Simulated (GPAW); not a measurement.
# Hf (P6_3/mmc) in GPAW: notebook

The runs below take Hf through relaxation of cell and atoms, with PBE.

Program: GPAW 26.7.0. These are calculated values, not measurements. Logs are shortened: lines on timing, memory, paths and dates and some standing lists are left out, and cuts for length are marked. The log counts tension as positive stress, the text compression.

### 1 The structure

Symmetry: P6_3/mmc, No. 194, hexagonal system. The conventional cell has a = 3.197 Å, b = 3.197 Å, c = 5.058 Å, α = 90.00°, β = 90.00°, γ = 120.00°. Hf (site symmetry -6m2) has 12 Hf at 3.13 to 3.20 Å as nearest neighbours.

### 2 Relaxation of cell and atoms, PBE, target pressure 5 GPa, at which the enthalpy is minimised

run.py reads:

```python
from ase.filters import FrechetCellFilter
from ase.io import read, write
from ase.optimize import BFGS
from ase.units import GPa
from gpaw import GPAW, PW

atoms = read('POSCAR')

calc = GPAW(mode=PW(600),
            xc='PBE',
            kpts={'size': (10, 10, 5), 'gamma': True},
            occupations={'name': 'fermi-dirac', 'width': 0.05},
            nbands=24,
            convergence={'density': 1e-05, 'forces': 0.0001},
            maxiter=150,
            txt='gpaw.txt')
atoms.calc = calc
opt = BFGS(FrechetCellFilter(atoms, scalar_pressure=5 * GPa), trajectory='relax.traj', logfile='-')
done = opt.run(fmax=0.02, steps=60)
calc.write('gs.gpw')
write('result.traj', atoms)
print('Converged:', done)
print('Cell:', atoms.cell.cellpar().round(4))
print('Volume:', round(atoms.get_volume(), 4))
print(atoms.get_scaled_positions().round(5))
```

POSCAR reads:

```
Hf
1.0
    3.1967000000      0.0000000000      0.0000000000
   -1.5983500000      2.7684234083      0.0000000000
    0.0000000000      0.0000000000      5.0578000000
Hf
2
Direct
    0.6666666667      0.3333333333      0.7500000000
    0.3333333333      0.6666666667      0.2500000000
```

Potentials or basis: GPAW PAW data sets (gpaw-data 1.2.1), pw.

On the command line:

```
OMP_NUM_THREADS=1 python run.py
```

gpaw.txt:

```text
__  _  _
 | _ |_)|_||  |
 |__||  | ||/\| - 26.7.0

Input parameters:
  mode=PW(ecut=600.0),
  convergence={'density': 1e-05, 'forces': 0.0001},
  kpts=MonkhorstPack(size=(10, 10, 5), gamma=True),
  maxiter=150,
  nbands=24,
  occupations=Occupations(name='fermi-dirac', width=0.05),
  xc=XC(name='PBE')

Diagonalizing LCAO Hamiltonian
Converting LCAO to pw mode

           Hf

        Hf

Atoms  # Å, Bohr magnetons
|   | symbol |         x |        y |        z |    initial magnetic moments |
|---|--------|-----------|----------|----------|-----------------------------|
| 0 |     Hf |  1.598350 | 0.922808 | 3.793350 | ( 0.0000,  0.0000,  0.0000) |
| 1 |     Hf | -0.000000 | 1.845616 | 1.264450 | ( 0.0000,  0.0000,  0.0000) |

Unit cell  # Å
| periodic |         x |        y |        z |  lengths |     angles |
|----------|-----------|----------|----------|----------|------------|
|      yes |  3.196700 | 0.000000 | 0.000000 | 3.196700 |  90.000000 |
|      yes | -1.598350 | 2.768423 | 0.000000 | 3.196700 |  90.000000 |
|      yes |  0.000000 | 0.000000 | 5.057800 | 5.057800 | 120.000000 |

Number of symmetries: 12
Symmetry operations  # r_c * U_cc + t_c -> r_c
|    | kind |            matrix            |
|----|------|------------------------------|
|  0 |  σ   |  1, 1, 0,  0,-1, 0,  0, 0, 1 |
|  1 |  S6  |  1, 1, 0, -1, 0, 0,  0, 0,-1 |
|  2 |  E   |  1, 0, 0,  0, 1, 0,  0, 0, 1 |
|  3 |  C2  |  1, 0, 0, -1,-1, 0,  0, 0,-1 |
|  4 |  C2  |  0, 1, 0,  1, 0, 0,  0, 0,-1 |
|  5 |  C3  |  0, 1, 0, -1,-1, 0,  0, 0, 1 |
|  6 |  S6  |  0,-1, 0,  1, 1, 0,  0, 0,-1 |
|  7 |  σ   |  0,-1, 0, -1, 0, 0,  0, 0, 1 |
|  8 |  σ   | -1, 0, 0,  1, 1, 0,  0, 0, 1 |
|  9 |  i   | -1, 0, 0,  0,-1, 0,  0, 0,-1 |
| 10 |  C3  | -1,-1, 0,  1, 0, 0,  0, 0, 1 |
| 11 |  C2  | -1,-1, 0,  0, 1, 0,  0, 0,-1 |
[... 110 lines left out ...]
SCF iterations
|iter     | |      energy | eigst |  dens |force |
|---------|-|-------------|-------|-------|------|
|iter:   1| |  -15.242636 | -0.17 |       |      |
|iter:   2| |  -15.207702 | -2.79 | -1.27 |      |
|iter:   3| |  -15.021371 | -1.68 | -1.30 |      |
|iter:   4| |  -15.028805 | -3.00 | -1.91 |      |
|iter:   5| |  -15.030706c| -4.33 | -2.36 |      |
|iter:   6| |  -15.030723c| -5.92 | -3.44 |      |
|iter:   7| |  -15.030724c| -7.25 | -4.03 |      |
|iter:   8| |  -15.030724c| -7.64c| -4.81 |      |
|iter:   9| |  -15.030724c| -8.34c| -5.98c|      |
|iter:  10| |  -15.030724c| -9.00c| -6.27c|-6.44c|

Converged in 10 steps
Energy contributions relative to reference atoms: (reference = -819772.230551)

Energy contributions:
  Kinetic:          14.381880
  Coulomb:         -13.814656
  Zero:             -0.980010
  External:          0.000000
  Xc:              -14.612366
  Entropy:          -0.011143
  Spinorbit:         0.000000
  ----------------------------
  Free energy:     -15.036296
  Extrapolated:    -15.030724

dipole moment: (-0.000013, -0.000023, -0.000042)  # |e|*Ang

Fermi level: 9.955
Eigenvalues  # (at kpt = [0.000, 0.000, 0.000])
| band index |      eig [eV] | occ [0-2] |
|------------|---------------|-----------|
|          0 |       -51.810 |     2.000 |
|        ... |               |           |
|          2 |       -21.136 |     2.000 |
|          3 |       -20.397 |     2.000 |
|          4 |       -20.397 |     2.000 |
|          5 |       -20.276 |     2.000 |
|          6 |       -20.270 |     2.000 |
|          7 |       -20.270 |     2.000 |
[... 13 lines left out ...]
No gap
No difference between direct/indirect transitions

Stress tensor  # eV/Ang^3
|         x |         y |         z |
|-----------|-----------|-----------|
| -0.006615 | -0.000000 |  0.000000 |
|  0.000000 | -0.006615 |  0.000000 |
|  0.000000 |  0.000000 | -0.003722 |

Forces  # eV/Ang
|        x |       y |        z |
|----------|---------|----------|
| -0.00000 | 0.00000 | -0.00000 |  # Hf   0
|  0.00000 | 0.00000 |  0.00000 |  # Hf   1

Interpolating wave functions to new cell

           Hf

        Hf

Atoms  # Å, Bohr magnetons
|   | symbol |         x |        y |        z |    initial magnetic moments |
|---|--------|-----------|----------|----------|-----------------------------|
| 0 |     Hf |  1.592079 | 0.919187 | 3.776719 | ( 0.0000,  0.0000,  0.0000) |
| 1 |     Hf | -0.000000 | 1.838374 | 1.258906 | ( 0.0000,  0.0000,  0.0000) |

Unit cell  # Å
| periodic |         x |        y |        z |  lengths |     angles |
|----------|-----------|----------|----------|----------|------------|
|      yes |  3.184157 | 0.000000 | 0.000000 | 3.184157 |  90.000000 |
|      yes | -1.592079 | 2.757561 | 0.000000 | 3.184157 |  90.000000 |
|      yes |  0.000000 | 0.000000 | 5.035626 | 5.035626 | 120.000000 |

Number of symmetries: 12
Symmetry operations  # r_c * U_cc + t_c -> r_c
|    | kind |            matrix            |
|----|------|------------------------------|
|  0 |  σ   |  1, 1, 0,  0,-1, 0,  0, 0, 1 |
|  1 |  S6  |  1, 1, 0, -1, 0, 0,  0, 0,-1 |
|  2 |  E   |  1, 0, 0,  0, 1, 0,  0, 0, 1 |
|  3 |  C2  |  1, 0, 0, -1,-1, 0,  0, 0,-1 |
|  4 |  C2  |  0, 1, 0,  1, 0, 0,  0, 0,-1 |
|  5 |  C3  |  0, 1, 0, -1,-1, 0,  0, 0, 1 |
|  6 |  S6  |  0,-1, 0,  1, 1, 0,  0, 0,-1 |
|  7 |  σ   |  0,-1, 0, -1, 0, 0,  0, 0, 1 |
|  8 |  σ   | -1, 0, 0,  1, 1, 0,  0, 0, 1 |
|  9 |  i   | -1, 0, 0,  0,-1, 0,  0, 0,-1 |
| 10 |  C3  | -1,-1, 0,  1, 0, 0,  0, 0, 1 |
| 11 |  C2  | -1,-1, 0,  0, 1, 0,  0, 0,-1 |
[... 102 lines left out ...]
convergence criteria:
- Maximum integral of absolute [dens]ity change: 1e-05 electrons / valence electron
- Maximum change in the atomic [forces] across last 2 cycles: 0.0001 eV/Ang OR
Maximum error relative to the maximum force is below inf
- Maximum [total energy] change in last 3 cyles: 0.0005 eV / valence electron
- Maximum integral of absolute [eigenst]ate change: 4e-08 eV^2 / valence electron
maximum number of iterations: 150

SCF iterations
|iter     | |      energy | eigst |  dens |force |
|---------|-|-------------|-------|-------|------|
|iter:   1| |  -15.031384 | -1.70 |       |      |
|iter:   2| |  -15.030315 | -4.31 | -2.24 |      |
|iter:   3| |  -15.025221c| -3.32 | -2.28 |      |
|iter:   4| |  -15.025433c| -4.85 | -3.15 |      |
|iter:   5| |  -15.025532c| -6.20 | -3.45 |      |
|iter:   6| |  -15.025532c| -7.54c| -4.70 |      |
|iter:   7| |  -15.025532c| -8.13c| -5.20c|      |
|iter:   8| |  -15.025532c| -8.79c| -5.86c|-4.76c|

Converged in 8 steps
Energy contributions relative to reference atoms: (reference = -819772.230551)

Energy contributions:
  Kinetic:          16.289098
  Coulomb:         -15.354407
  Zero:             -0.979925
  External:          0.000000
  Xc:              -14.974989
  Entropy:          -0.010617
  Spinorbit:         0.000000
  ----------------------------
  Free energy:     -15.030840
  Extrapolated:    -15.025532

dipole moment: (-0.000013, -0.000023, -0.000042)  # |e|*Ang

Fermi level: 10.098
Eigenvalues  # (at kpt = [0.000, 0.000, 0.000])
| band index |      eig [eV] | occ [0-2] |
|------------|---------------|-----------|
|          0 |       -51.628 |     2.000 |
|        ... |               |           |
|          2 |       -20.980 |     2.000 |
|          3 |       -20.211 |     2.000 |
|          4 |       -20.211 |     2.000 |
|          5 |       -20.084 |     2.000 |
|          6 |       -20.079 |     2.000 |
|          7 |       -20.079 |     2.000 |
[... 13 lines left out ...]
No gap
No difference between direct/indirect transitions

Stress tensor  # eV/Ang^3
|         x |         y |         z |
|-----------|-----------|-----------|
| -0.015055 |  0.000000 |  0.000000 |
|  0.000000 | -0.015055 | -0.000000 |
|  0.000000 | -0.000000 | -0.013016 |

Forces  # eV/Ang
|        x |        y |        z |
|----------|----------|----------|
|  0.00000 |  0.00000 |  0.00001 |  # Hf   0
| -0.00000 | -0.00000 | -0.00001 |  # Hf   1

Interpolating wave functions to new cell

           Hf

        Hf

Atoms  # Å, Bohr magnetons
|   | symbol |         x |        y |        z |    initial magnetic moments |
|---|--------|-----------|----------|----------|-----------------------------|
| 0 |     Hf |  1.580493 | 0.912498 | 3.745782 | ( 0.0000,  0.0000,  0.0000) |
| 1 |     Hf | -0.000000 | 1.824996 | 1.248593 | ( 0.0000,  0.0000,  0.0000) |

Unit cell  # Å
| periodic |         x |         y |         z |  lengths |     angles |
|----------|-----------|-----------|-----------|----------|------------|
|      yes |  3.160986 | -0.000000 | -0.000000 | 3.160986 |  90.000000 |
|      yes | -1.580493 |  2.737495 |  0.000000 | 3.160986 |  90.000000 |
|      yes | -0.000000 |  0.000000 |  4.994375 | 4.994375 | 120.000000 |

Number of symmetries: 12
Symmetry operations  # r_c * U_cc + t_c -> r_c
|    | kind |            matrix            |
|----|------|------------------------------|
|  0 |  σ   |  1, 1, 0,  0,-1, 0,  0, 0, 1 |
|  1 |  S6  |  1, 1, 0, -1, 0, 0,  0, 0,-1 |
|  2 |  E   |  1, 0, 0,  0, 1, 0,  0, 0, 1 |
|  3 |  C2  |  1, 0, 0, -1,-1, 0,  0, 0,-1 |
|  4 |  C2  |  0, 1, 0,  1, 0, 0,  0, 0,-1 |
|  5 |  C3  |  0, 1, 0, -1,-1, 0,  0, 0, 1 |
|  6 |  S6  |  0,-1, 0,  1, 1, 0,  0, 0,-1 |
|  7 |  σ   |  0,-1, 0, -1, 0, 0,  0, 0, 1 |
|  8 |  σ   | -1, 0, 0,  1, 1, 0,  0, 0, 1 |
|  9 |  i   | -1, 0, 0,  0,-1, 0,  0, 0,-1 |
| 10 |  C3  | -1,-1, 0,  1, 0, 0,  0, 0, 1 |
| 11 |  C2  | -1,-1, 0,  0, 1, 0,  0, 0,-1 |
[... 102 lines left out ...]
convergence criteria:
- Maximum integral of absolute [dens]ity change: 1e-05 electrons / valence electron
- Maximum change in the atomic [forces] across last 2 cycles: 0.0001 eV/Ang OR
Maximum error relative to the maximum force is below inf
- Maximum [total energy] change in last 3 cyles: 0.0005 eV / valence electron
- Maximum integral of absolute [eigenst]ate change: 4e-08 eV^2 / valence electron
maximum number of iterations: 150

SCF iterations
|iter     | |      energy | eigst |  dens |force |
|---------|-|-------------|-------|-------|------|
|iter:   1| |  -15.023412 | -1.18 |       |      |
|iter:   2| |  -15.019742 | -3.79 | -1.98 |      |
|iter:   3| |  -15.002142 | -2.79 | -2.01 |      |
|iter:   4| |  -15.002858 | -4.31 | -2.88 |      |
|iter:   5| |  -15.003192c| -5.66 | -3.19 |      |
|iter:   6| |  -15.003192c| -7.76c| -4.43 |      |
|iter:   7| |  -15.003192c| -8.35c| -4.93 |      |
|iter:   8| |  -15.003192c| -8.80c| -5.51c|      |
|iter:   9| |  -15.003192c| -9.32c| -5.80c|-3.63 |
|iter:  10| |  -15.003192c|-10.01c| -6.86c|-6.11c|

Converged in 10 steps
Energy contributions relative to reference atoms: (reference = -819772.230551)

Energy contributions:
  Kinetic:          19.916332
  Coulomb:         -18.273987
  Zero:             -0.979918
  External:          0.000000
  Xc:              -15.660768
  Entropy:          -0.009704
  Spinorbit:         0.000000
  ----------------------------
  Free energy:     -15.008044
  Extrapolated:    -15.003192

dipole moment: (-0.000013, -0.000023, -0.000042)  # |e|*Ang

Fermi level: 10.369
Eigenvalues  # (at kpt = [0.000, 0.000, 0.000])
| band index |      eig [eV] | occ [0-2] |
|------------|---------------|-----------|
|          0 |       -51.288 |     2.000 |
|        ... |               |           |
|          2 |       -20.691 |     2.000 |
|          3 |       -19.862 |     2.000 |
|          4 |       -19.862 |     2.000 |
|          5 |       -19.722 |     2.000 |
|          6 |       -19.720 |     2.000 |
|          7 |       -19.720 |     2.000 |
[... 13 lines left out ...]
No gap
No difference between direct/indirect transitions

Stress tensor  # eV/Ang^3
|         x |         y |         z |
|-----------|-----------|-----------|
| -0.031737 |  0.000000 |  0.000000 |
|  0.000000 | -0.031737 |  0.000000 |
|  0.000000 |  0.000000 | -0.031427 |

Forces  # eV/Ang
|        x |        y |        z |
|----------|----------|----------|
| -0.00000 |  0.00000 | -0.00001 |  # Hf   0
|  0.00000 | -0.00000 |  0.00001 |  # Hf   1

# Writing to gs.gpw (mode='')
```

It took 2.5 min on 1 thread of Arm Neoverse N1, shared host; peak memory 0.26 GiB.

What came out:

- Free energy: -15.0080 eV
- Relaxed volume: 21.61 Å³/atom
- Relaxed cell: a = 3.161 Å, b = 3.161 Å, c = 4.994 Å, α = 90.00°, β = 90.00°, γ = 120.00°
- Space group after relaxing (to 0.05 Å): P6_3/mmc (No. 194)
- Energy change on relaxing (the enthalpy is what falls): +13.8 meV/atom
- Ionic steps: 3
- Pressure after relaxing: 5.1 GPa
- Band gap on the k mesh: none (metal or under the smearing width)

Step by step:
| step | energy change (eV) | largest force (eV/Å) | pressure (GPa) | volume (Å³) |
| --- | --- | --- | --- | --- |
| 1 | 0.0000 | 0.0000 | 0.91 | 44.76 |
| 2 | 0.0052 | 0.0000 | 2.30 | 44.22 |
| 3 | 0.0275 | 0.0000 | 5.07 | 43.22 |

Final structure:
```
Hf
1.0
     3.16099    0.00000    0.00000
    -1.58049    2.73749    0.00000
     0.00000    0.00000    4.99437
Hf
2
Direct
  0.66667 0.33333 0.75000
  0.33333 0.66667 0.25000
```

Levels at points of the mesh, in eV from the Fermi level:
```
           k point  band 8  band 9  band 10  band 11  band 12  band 13  band 14  band 15  band 16  band 17
(0.00, 0.00, 0.00)  -30.09   -7.44    -3.77     0.77     1.21     1.21     1.52     2.07     2.07     2.73
(0.50, 0.50, 0.00)  -30.19   -3.37    -2.85    -2.31    -0.74     0.80     0.94     1.77     6.12     6.65
```

Caveat: the real-space grid changes only in steps as the cell moves.

### 3 Relaxation of cell and atoms, PBE, target pressure 10 GPa, at which the enthalpy is minimised

run.py: that of step 2 with these lines changed.

```diff
@@ -17,3 +17,3 @@
 atoms.calc = calc
-opt = BFGS(FrechetCellFilter(atoms, scalar_pressure=5 * GPa), trajectory='relax.traj', logfile='-')
+opt = BFGS(FrechetCellFilter(atoms, scalar_pressure=10 * GPa), trajectory='relax.traj', logfile='-')
 done = opt.run(fmax=0.02, steps=60)
```

POSCAR is that of step 2.

Potentials or basis: GPAW PAW data sets (gpaw-data 1.2.1), pw.

On the command line:

```
OMP_NUM_THREADS=1 python run.py
```

Run time: 3.2 min. Hardware: 1 thread of Arm Neoverse N1, shared host; peak memory 0.3 GiB.

Results (log left out):

- Free energy: -14.9350 eV
- Relaxed volume: 20.83 Å³/atom
- Relaxed cell: a = 3.122 Å, b = 3.122 Å, c = 4.935 Å, α = 90.00°, β = 90.00°, γ = 120.00°
- Space group after relaxing (to 0.05 Å): P6_3/mmc (No. 194)
- Energy change on relaxing (the enthalpy is what falls): +49.9 meV/atom
- Ionic steps: 4
- Pressure after relaxing: 10.0 GPa
- Band gap on the k mesh: none (metal or under the smearing width)

Stress tensor (GPa, compression positive):
```
 9.95  0.00  0.00
 0.00  9.95  0.00
 0.00  0.00 10.07
```

The path:
```csv
step,energy change (eV),largest force (eV/Å),pressure (GPa),volume (Å³)
1,0.0000,0.0000,0.91,44.76
2,0.0180,0.0000,4.09,43.56
3,0.1052,0.0000,10.28,41.57
4,0.0998,0.0000,9.99,41.65
```

Final structure:
```
Hf
1.0
     3.12187    0.00000    0.00000
    -1.56093    2.70362    0.00000
     0.00000    0.00000    4.93479
Hf
2
Direct
  0.66667 0.33333 0.75000
  0.33333 0.66667 0.25000
```

Levels at points of the mesh, in eV from the Fermi level:
| k point | band 9 | band 10 | band 11 | band 12 | band 13 | band 14 | band 15 | band 16 |
| --- | --- | --- | --- | --- | --- | --- | --- | --- |
| (0.00, 0.00, 0.00) | -7.55 | -3.88 | 0.92 | 1.22 | 1.22 | 1.54 | 2.13 | 2.13 |
| (0.50, 0.50, 0.00) | -3.42 | -2.98 | -2.43 | -0.66 | 0.80 | 1.00 | 1.85 | 6.38 |

Caveat: the real-space grid changes only in steps as the cell moves. The run has no spin-orbit coupling, so splittings on Hf are missing.
